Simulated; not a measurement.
**PdPt under changes of volume**

One of the cells (15.117 Å³/atom); the others are scaled copies at fixed shape and fractional positions:

```
Pt Pd
1.0
     1.38340    0.79871    4.56037
    -1.38340    0.79871    4.56037
     0.00000   -1.59741    4.56037
Pt Pd
1 1
Direct
  0.50000 0.50000 0.50000
  0.00000 0.00000 0.00000
```

The cell comes from a database or a generator and needn't be the stable form of this composition.

```yaml
Program: an electronic-structure code
Functional: PBE
Potentials_or_basis: built-in PAW
Cutoff: "420 eV (not typed: the program's choice for these potentials)"
k_mesh: 11 × 11 × 11
Occupations: fermi-dirac, width 0.05 eV
Spin: no spin polarisation
```

| volume (Å³/atom) | energy over the lowest point (meV/atom) | pressure (GPa) |
| --- | --- | --- |
| 14.210 | 72.53 | 21.3 |
| 14.512 | 38.69 | 14.9 |
| 14.814 | 16.20 | 9.3 |
| 15.117 | 3.72 | 4.4 |
| 15.419 | 0.00 | 0.0 |
| 15.721 | ? | ? |
| 16.024 | 14.64 | -7.2 |

Problem. What does the run at 15.721 Å³/atom give?

Solution. Energy over the lowest point 3.94 meV/atom; pressure -3.8 GPa.

Worked out: A Birch-Murnaghan fit of order 3 (a polynomial in V^(-2/3)) to the other rows has its minimum at 15.41 Å³/atom with B0 = V·E''(V) = 208 GPa and B' = 5.8 at fixed shape and positions, which overstates the stiffness. It gives 3.95 meV/atom at 15.721 Å³/atom, against the run's 3.94, and -dE/dV = -3.9 GPa, against -3.8.

Energies are extrapolated to zero smearing.

Time and hardware: 7 timed runs behind this (PBE single point; inputs of 2 atoms) needed 2.7 to 5.5 s of wall time each (median 3.4 s), on one thread of Intel Xeon at 2.3 GHz. Launch command: `dft run input.yaml --threads 1 --pin off --max-ram 3584MiB --backend cpu --events-out ev --progress --plain --runs-dir out`. The hosts were shared with other jobs. The program was a development build.
